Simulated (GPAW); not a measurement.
# Mn3AgN (Pm-3m) in GPAW: a series of runs

The runs below take Mn3AgN through band structure, with LDA, PBE, PBEsol, RPBE.

Program: GPAW 26.7.0. These are calculated values, not measurements. Logs are shortened: lines on timing, memory, paths and dates and some standing lists are left out, and cuts for length are marked. The log counts tension as positive stress, the text compression.

## (1) Starting point

Symmetry: Pm-3m, No. 221, cubic system. The conventional cell has a = 4.020 Å, b = 4.020 Å, c = 4.020 Å, α = 90.00°, β = 90.00°, γ = 90.00°. Ag (site symmetry m-3m) has 12 Mn at 2.84 Å as nearest neighbours. Mn (site symmetry 4/mmm) is surrounded by 2 N at 2.01 Å. N (site symmetry m-3m) is surrounded by 6 Mn at 2.01 Å.

## (2) Band structure, LDA, collinear spin, ferromagnetic start

run.py

```python
from ase.dft.bandgap import bandgap
from ase.io import read, write
from ase.units import Bohr, GPa
from gpaw import GPAW, PW
from gpaw.elf import elf_from_dft_calculation

atoms = read('Mn3AgN.xyz')
atoms.set_initial_magnetic_moments([0.0, 4.0, 4.0, 4.0, 0.0])

calc = GPAW(mode=PW(800),
            xc='LDA',
            kpts={'size': (5, 5, 5), 'gamma': True},
            occupations={'name': 'fermi-dirac', 'width': 0.05},
            nbands=57,
            convergence={'density': 1e-05, 'energy': 1e-05},
            maxiter=150,
            txt='gpaw.txt')
atoms.calc = calc
energy = atoms.get_potential_energy()
forces = atoms.get_forces()
stress = atoms.get_stress()
calc.write('gs.gpw')
write('result.traj', atoms)
print(f'Energy: {energy:.6f} eV')
print('Forces (eV/A):')
print(forces.round(4))
print('Stress (GPa):', (stress / GPa).round(3))
print('Moments:', calc.get_magnetic_moments().round(3))
print('Fermi level:', round(calc.get_fermi_level(), 4), 'eV')
print(f'Gap: {bandgap(calc)[0]:.4f} eV, direct: {bandgap(calc, direct=True)[0]:.4f} eV')

# fields on the real-space grid
write('density.cube', atoms, data=calc.get_pseudo_density() * Bohr**3)
write('potential.cube', atoms, data=calc.get_electrostatic_potential())
write('spin.cube', atoms, data=(calc.get_pseudo_density(spin=0) - calc.get_pseudo_density(spin=1)) * Bohr**3)
write('elf.cube', atoms, data=elf_from_dft_calculation(calc).data)

path = atoms.cell.bandpath('GXMGRX,MR', npoints=100, eps=1e-4)
bs_calc = calc.fixed_density(kpts=path, symmetry='off', nbands=78,
                             convergence={'bands': 'CBM+6.0', 'eigenstates': 1e-6}, txt='bands.txt')
bs = bs_calc.band_structure()
bs.write('bs.json')
print(f'Gap on the path: {bandgap(bs_calc)[0]:.4f} eV')
```

Mn3AgN.xyz

```xyz
5
Lattice="4.0195000000 0.0000000000 0.0000000000 0.0000000000 4.0195000000 0.0000000000 0.0000000000 0.0000000000 4.0195000000" Properties=species:S:1:pos:R:3 pbc="T T T"
Ag     0.0000000000      0.0000000000      0.0000000000
Mn     2.0097500000      2.0097500000      0.0000000000
Mn     2.0097500000      0.0000000000      2.0097500000
Mn     0.0000000000      2.0097500000      2.0097500000
N      2.0097500000      2.0097500000      2.0097500000
```

Potentials or basis: the program's PAW data sets (release 1.2.1) made for this functional, pw.

Launch:

```console
$ OMP_NUM_THREADS=1 python run.py
```

gpaw.txt:

```text
__  _  _
 | _ |_)|_||  |
 |__||  | ||/\| - 26.7.0

Input parameters:
  mode=PW(ecut=800.0),
  convergence={'density': 1e-05, 'energy': 1e-05},
  kpts=MonkhorstPack(size=(5, 5, 5), gamma=True),
  maxiter=150,
  nbands=57,
  occupations=Occupations(name='fermi-dirac', width=0.05),
  xc=XC(name='LDA')

Diagonalizing LCAO Hamiltonian
Converting LCAO to pw mode
   .---------.
  /|         |
 * |         |
 |Mn   N     |
 | |         |
 | .--Mn-----.
 |/    Mn   /
 Ag--------*

Atoms  # Å, Bohr magnetons
|   | symbol |        x |        y |        z |    initial magnetic moments |
|---|--------|----------|----------|----------|-----------------------------|
| 0 |     Ag | 0.000000 | 0.000000 | 0.000000 | ( 0.0000,  0.0000,  0.0000) |
| 1 |     Mn | 2.009750 | 2.009750 | 0.000000 | ( 0.0000,  0.0000,  4.0000) |
| 2 |     Mn | 2.009750 | 0.000000 | 2.009750 | ( 0.0000,  0.0000,  4.0000) |
| 3 |     Mn | 0.000000 | 2.009750 | 2.009750 | ( 0.0000,  0.0000,  4.0000) |
| 4 |      N | 2.009750 | 2.009750 | 2.009750 | ( 0.0000,  0.0000,  0.0000) |

Unit cell  # Å
| periodic |        x |        y |        z |  lengths |    angles |
|----------|----------|----------|----------|----------|-----------|
|      yes | 4.019500 | 0.000000 | 0.000000 | 4.019500 | 90.000000 |
|      yes | 0.000000 | 4.019500 | 0.000000 | 4.019500 | 90.000000 |
|      yes | 0.000000 | 0.000000 | 4.019500 | 4.019500 | 90.000000 |

Number of symmetries: 48
Symmetry operations  # r_c * U_cc + t_c -> r_c
|    | kind |            matrix            |
|----|------|------------------------------|
|  0 |  E   |  1, 0, 0,  0, 1, 0,  0, 0, 1 |
|  1 |  σ   |  1, 0, 0,  0, 1, 0,  0, 0,-1 |
|  2 |  σ   |  1, 0, 0,  0, 0, 1,  0, 1, 0 |
|  3 |  C4  |  1, 0, 0,  0, 0, 1,  0,-1, 0 |
|  4 |  C4  |  1, 0, 0,  0, 0,-1,  0, 1, 0 |
|  5 |  σ   |  1, 0, 0,  0, 0,-1,  0,-1, 0 |
|  6 |  σ   |  1, 0, 0,  0,-1, 0,  0, 0, 1 |
|  7 |  C2  |  1, 0, 0,  0,-1, 0,  0, 0,-1 |
|  8 |  σ   |  0, 1, 0,  1, 0, 0,  0, 0, 1 |
|  9 |  C2  |  0, 1, 0,  1, 0, 0,  0, 0,-1 |
| 10 |  C3  |  0, 1, 0,  0, 0, 1,  1, 0, 0 |
| 11 |  S6  |  0, 1, 0,  0, 0, 1, -1, 0, 0 |
| 12 |  S6  |  0, 1, 0,  0, 0,-1,  1, 0, 0 |
| 13 |  C3  |  0, 1, 0,  0, 0,-1, -1, 0, 0 |
| 14 |  C4  |  0, 1, 0, -1, 0, 0,  0, 0, 1 |
| 15 |  S4  |  0, 1, 0, -1, 0, 0,  0, 0,-1 |
| 16 |  C3  |  0, 0, 1,  1, 0, 0,  0, 1, 0 |
| 17 |  S6  |  0, 0, 1,  1, 0, 0,  0,-1, 0 |
| 18 |  σ   |  0, 0, 1,  0, 1, 0,  1, 0, 0 |
| 19 |  C4  |  0, 0, 1,  0, 1, 0, -1, 0, 0 |
| 20 |  C2  |  0, 0, 1,  0,-1, 0,  1, 0, 0 |
| 21 |  S4  |  0, 0, 1,  0,-1, 0, -1, 0, 0 |
| 22 |  S6  |  0, 0, 1, -1, 0, 0,  0, 1, 0 |
| 23 |  C3  |  0, 0, 1, -1, 0, 0,  0,-1, 0 |
| 24 |  S6  |  0, 0,-1,  1, 0, 0,  0, 1, 0 |
| 25 |  C3  |  0, 0,-1,  1, 0, 0,  0,-1, 0 |
| 26 |  C4  |  0, 0,-1,  0, 1, 0,  1, 0, 0 |
| 27 |  σ   |  0, 0,-1,  0, 1, 0, -1, 0, 0 |
| 28 |  S4  |  0, 0,-1,  0,-1, 0,  1, 0, 0 |
| 29 |  C2  |  0, 0,-1,  0,-1, 0, -1, 0, 0 |
[... 148 lines left out ...]
  Maximum mixing coefficient: 0.75
  Old densities: 10
  SVD Regularization: 0.005
  Good broyden scale: 1.0
  Trust region scale: 1.0
  Backstep threshold: 4.0
  History deletion threshold: 6.0
  Fourier metric: weight=20.0, sigma=0.015

occupation numbers:
  Fermi-Dirac:
    width: 0.0500  # eV

poisson solver:
  ecut: 6400.0  # eV

xc functional:
  name: None

convergence criteria:
- Maximum integral of absolute [dens]ity change: 1e-05 electrons / valence electron
- Maximum [total energy] change in last 3 cyles: 1e-05 eV / valence electron
- Maximum integral of absolute [eigenst]ate change: 4e-08 eV^2 / valence electron
maximum number of iterations: 150

SCF iterations
|iter     | |      energy | eigst |  dens |  magmom |
|---------|-|-------------|-------|-------|---------|
|iter:   1| |  -48.087388 | +0.38 |       | +12.0138|
|iter:   2| |  -46.429994 | -1.57 | -1.04 | +11.9311|
|iter:   3| |  -44.923467 | -1.69 | -1.14 | +11.5267|
|iter:   4| |  -44.923333 | -3.03 | -1.36 | +11.1373|
|iter:   5| |  -45.017388 | -3.19 | -1.47 | +10.2989|
|iter:   6| |  -45.052035 | -3.46 | -1.82 |  +9.5514|
|iter:   7| |  -45.051191 | -4.26 | -2.40 |  +9.4299|
|iter:   8| |  -45.050815 | -5.02 | -2.61 |  +9.3649|
|iter:   9| |  -45.050527c| -5.62 | -2.94 |  +9.3341|
|iter:  10| |  -45.050422c| -6.16 | -3.63 |  +9.3251|
|iter:  11| |  -45.050433c| -7.69c| -4.07 |  +9.3271|
|iter:  12| |  -45.050437c| -7.95c| -4.63 |  +9.3278|
|iter:  13| |  -45.050435c| -8.54c| -5.26c|  +9.3277|

Converged in 13 steps
Energy contributions relative to reference atoms: (reference = -240301.822619)

Energy contributions:
  Kinetic:           2.784695
  Coulomb:          -3.881760
  Zero:              0.656188
  External:          0.000000
  Xc:              -44.592765
  Entropy:          -0.033587
  Spinorbit:         0.000000
  ----------------------------
  Free energy:     -45.067229
  Extrapolated:    -45.050435

dipole moment: (-21.847004, -21.847004, -21.847004)  # |e|*Ang

Total magnetic moment: (0.000000, 0.000000, 9.327730)

Local magnetic moments
|        x |        y |         z |
|----------|----------|-----------|
| 0.000000 | 0.000000 |  0.055570 |  # Ag   0
| 0.000000 | 0.000000 |  2.990293 |  # Mn   1
| 0.000000 | 0.000000 |  2.990293 |  # Mn   2
| 0.000000 | 0.000000 |  2.990293 |  # Mn   3
| 0.000000 | 0.000000 | -0.043459 |  # N    4

Fermi level: 8.140
Eigenvalues  # (at kpt = [0.000, 0.000, 0.000])
| band index |      eig [eV] | occ [0-1] |      eig [eV] | occ [0-1] |
|------------|---------------|-----------|---------------|-----------|
|          0 |       -71.802 |     1.000 |       -68.566 |     1.000 |
|        ... |               |           |               |           |
|         27 |         5.111 |     1.000 |         7.251 |     1.000 |
|         28 |         6.025 |     1.000 |         8.122 |     0.592 |
|         29 |         6.025 |     1.000 |         8.122 |     0.592 |
|         30 |         6.861 |     1.000 |         9.371 |     0.000 |
|         31 |         6.861 |     1.000 |         9.371 |     0.000 |
|         32 |         7.108 |     1.000 |         9.720 |     0.000 |
|         33 |         7.108 |     1.000 |         9.720 |     0.000 |
|         34 |         7.108 |     1.000 |         9.720 |     0.000 |
|         35 |         7.433 |     1.000 |        10.557 |     0.000 |
|         36 |         7.590 |     1.000 |        10.557 |     0.000 |
|         37 |         7.590 |     1.000 |        10.557 |     0.000 |
|         38 |         7.590 |     1.000 |        10.578 |     0.000 |
|         39 |         9.844 |     0.000 |        12.102 |     0.000 |
|         40 |        12.034 |     0.000 |        12.297 |     0.000 |
|         41 |        12.034 |     0.000 |        12.297 |     0.000 |
|        ... |               |           |               |           |
|         56 |        25.056 |     0.000 |        25.914 |     0.000 |

No gap
No difference between direct/indirect transitions

Forces  # eV/Ang
|        x |        y |        z |
|----------|----------|----------|
|  0.00000 |  0.00000 |  0.00000 |  # Ag   0
| -0.00000 | -0.00000 |  0.00000 |  # Mn   1
|  0.00000 |  0.00000 |  0.00000 |  # Mn   2
|  0.00000 |  0.00000 |  0.00000 |  # Mn   3
| -0.00000 | -0.00000 | -0.00000 |  # N    4

Stress tensor  # eV/Ang^3
|         x |         y |        z |
|-----------|-----------|----------|
|  0.111950 | -0.000000 | 0.000000 |
| -0.000000 |  0.111950 | 0.000000 |
|  0.000000 |  0.000000 | 0.111950 |

# Writing to gs.gpw (mode='')
```

bands.txt:

```text
Diagonalizing LCAO Hamiltonian
Converting LCAO to pw mode
convergence criteria:
- Maximum integral of absolute [eigenst]ate change: 1e-06 eV^2 / valence electron
maximum number of iterations: 150

SCF iterations
|iter     | |      energy | eigst |  dens |  magmom |
[... 106 lines left out ...]
         [0.5       , 0.5       , 0.19230769],
         [0.5       , 0.5       , 0.23076923],
         [0.5       , 0.5       , 0.26923077],
         [0.5       , 0.5       , 0.30769231],
         [0.5       , 0.5       , 0.34615385],
         [0.5       , 0.5       , 0.38461538],
         [0.5       , 0.5       , 0.42307692],
         [0.5       , 0.5       , 0.46153846],
         [0.5       , 0.5       , 0.5       ]])),
  maxiter=150,
  nbands=78,
  occupations=Occupations(name='fermi-dirac', width=0.05),
  symmetry=Symmetry(point_group=False, time_reversal=False),
  xc=XC(name='LDA')
```

Wall time 10 min (1 thread of Arm Neoverse V1, shared host); peak memory 1.2 GiB.

Results:

```yaml
Free_energy: -45.0672 eV
Pressure: -17.9 GPa
Band_gap_along_the_path: none (metal or under the smearing width)
Net_moment: 9.33 μB per cell
Site_moments: Ag +0.06; Mn +2.99; N -0.04 μB
```

Levels at the corners of the path, in eV from the Fermi level:
Spin up:
```csv
point,band 37,band 38,band 39,band 40,band 41,band 42
Γ,-0.55,-0.55,-0.55,1.70,3.89,3.89
X,-0.55,-0.52,-0.52,1.78,2.85,5.65
M,-0.03,-0.03,0.14,0.19,4.20,4.22
Γ,-0.55,-0.55,-0.55,1.70,3.89,3.89
R,-0.71,-0.71,-0.71,1.56,1.56,1.56
X,-0.55,-0.52,-0.52,1.78,2.85,5.65
M,-0.03,-0.03,0.14,0.19,4.20,4.22
R,-0.71,-0.71,-0.71,1.56,1.56,1.56
```
Spin down:
| point | band 27 | band 28 | band 29 | band 30 | band 31 | band 32 |
| --- | --- | --- | --- | --- | --- | --- |
| Γ | -0.89 | -0.89 | -0.02 | -0.02 | 1.23 | 1.23 |
| X | -1.02 | -0.90 | -0.90 | 0.57 | 0.67 | 1.08 |
| M | -1.78 | -0.59 | 0.24 | 0.24 | 0.30 | 0.30 |
| Γ | -0.89 | -0.89 | -0.02 | -0.02 | 1.23 | 1.23 |
| R | -0.42 | -0.42 | 0.31 | 0.31 | 0.31 | 0.59 |
| X | -1.02 | -0.90 | -0.90 | 0.57 | 0.67 | 1.08 |
| M | -1.78 | -0.59 | 0.24 | 0.24 | 0.30 | 0.30 |
| R | -0.42 | -0.42 | 0.31 | 0.31 | 0.31 | 0.59 |

Caveat: only a ferromagnetic start was run, and an antiferromagnetic order may lie lower in energy.

(Part 1 of 2 ends here.)
